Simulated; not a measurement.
An input for a plane-wave PAW code:

```yaml
crystal:
  lattice:
    - [2.960552317, -1.7088100738, 0.001687242]
    - [2.960552317, 1.7088100738, 0.001687242]
    - [-1.9797568862, 0.0, 6.0973232308]
  atoms:
    - { symbol: Ni, position: [0.0, 0.0, 0.0], spin: 1.58 }
    - { symbol: Cl, position: [0.2714616787, 0.2714616787, 0.7891319948] }
    - { symbol: Cl, position: [0.7369811293, 0.7369811293, 0.2108633326] }
basis:
  ecutwfc: 420
  ecutrho_ratio: 4
kpoints:
  mp_grid: { grid: [10, 10, 6] }
hamiltonian:
  xc: pbesol
scf:
  occupations: { method: gaussian, width: 0.05 }
  lower_state_search: "off"
output:
  forces: true
  stress: true
  eigenvalues: true
  populations: true
magnetization:
  spin_polarized: true
checkpoint:
  read: start.run
```

The folder start.run holds the converged state of an earlier run on the same cell; the run starts from that state's density and uses only the symmetry operations that the state has.

The chain of runs began from a cell as deposited in COD, expanded in volume. The relaxation changed the space group from C2/m to R-3m (read at 0.02 Å), so the results may not describe the measured structure. The database's entry of this formula in the relaxed cell's space group, R-3m, not the entry of the start, has axes of 3.483 × 3.483 × 17.400 Å and 20.31 Å³/atom (1963), the relaxed one 3.418 × 3.418 × 18.295 Å and 20.57.

Problem. What will the run give?

Solution. Pressure 0.1 GPa, gap on the mesh 0.83 eV, site spin moments Ni 1.44; Cl 0.22 μB, largest force component 0.169 eV/Å (PBEsol, scalar-relativistic).

What the program printed, in part:

```
Pseudopotentials: kind: paw
Pseudopotential: Ni, paw, valence charge 18, recommended cutoff 420 eV (normal), Ni.paw
Pseudopotential: Cl, paw, valence charge 7, recommended cutoff 420 eV (normal), Cl.paw
Crystal: 3 atoms, lattice volume = 61.704 Å³
Basis set: ecut = 420 eV, 1203 PW (Γ), exchange–correlation on 48×48×90 points (8 copies of the dense FFT grid, shifted against one another)
Bands: 21, of which v1, the nominal top of the filled ones, is band 16 counted from 1 (15 counted from 0)
Symmetry: 2 space group operations
Space group: Cm (ITA 8), of the structure as read, at distance tolerance 4.0e-5 Å
Magnetic group: BNS 8.32 (UNI 39), of the structure as read, at distance tolerance 4.0e-5 Å
k-points: 172 of 600 (time reversal used)
Initial density: read from a saved state, or passed on in memory by an earlier SCF of this step, an earlier step, the calling program or the single point that the run made first, carried with its atoms to this geometry
Starting moments: Σ|m| = 1.58 μB on 1 of 3 sites; this step starts from the density that it was given
Initial wavefunctions: pseudopotential atomic-orbital guess
Functional: x = pbesol(κ = 0.804, μ = 0.12346), c = pbesol(β = 0.046)
iter 1 solved again at ethr=3.10e-6 eV; its pass at ethr=3.10e-3 eV (dr2=9.93e-4 eV) is discarded
```

SCF trace (energy estimate counted from the last row):
```
iteration   ΔE (eV)  density residual (eV)  M (μB)
        1   3.3e-04                9.55e-4   2.000
        2   2.2e-04                4.17e-4   2.000
        3  -1.3e-05                1.22e-4   2.000
        4  -3.0e-06                6.09e-5   2.000
        5     0.000                9.62e-6   2.000
        6     0.000                6.51e-7   2.000
        7     0.000                1.68e-8   2.000
        8     0.000               6.92e-10   2.000
```

```
SCF 1 converged in 8 iterations: F = -7928.413621 eV  dr2 = 6.92e-10
SCF converged after 8 iterations
Magnetization: 2.0000 μB (17.0000 up, 15.0000 down)
Absolute magnetization: 2.0538 μB (∫|ρ↑−ρ↓|, with the PAW one-centre terms)
Per-site moments (μB) at R_I (Å): [(1.43579, 0.96305), (0.22053, 0.96305), (0.22252, 0.97150)]
Free energy (F): -7928.413621 eV
E sigma→0 (E₀):  -7928.413621 eV
Fermi energy:    5.653166 eV
--- Forces (eV/Å), atoms counted from 1 ---
  atom   1  Ni     0.14605342     0.00000000     0.01327575
  atom   2  Cl    -0.16933547     0.00000000    -0.01669355
  atom   3  Cl     0.02329285     0.00000000     0.00341664
--- Stress (GPa, compression-positive) ---
       -0.111097       0.000000       0.637315
        0.000000       0.209563       0.000000
        0.637147       0.000000       0.094938
  P = ⅓ Tr σ = 0.0645 GPa (0.645 kbar)
--- Löwdin populations: 3 sites ---
  site symbol       q [e]    m [muB]
     0     Ni     17.1181     1.3686
     1     Cl      7.3440     0.3193
     2     Cl      7.3441     0.3194
```

It took roughly 90 core-seconds on a shared host.

Semilocal functionals underestimate band gaps, commonly by a third or more. Site moments are of spin, integrated over atomic spheres. The structure is built of weakly bound layers, and this functional has no dispersion term, so their spacing and all that hangs on it (volume, the soft elastic constants, low modes, dielectric constants) are poorly given. Only parallel moments were tried, so the real magnetic order may be another.
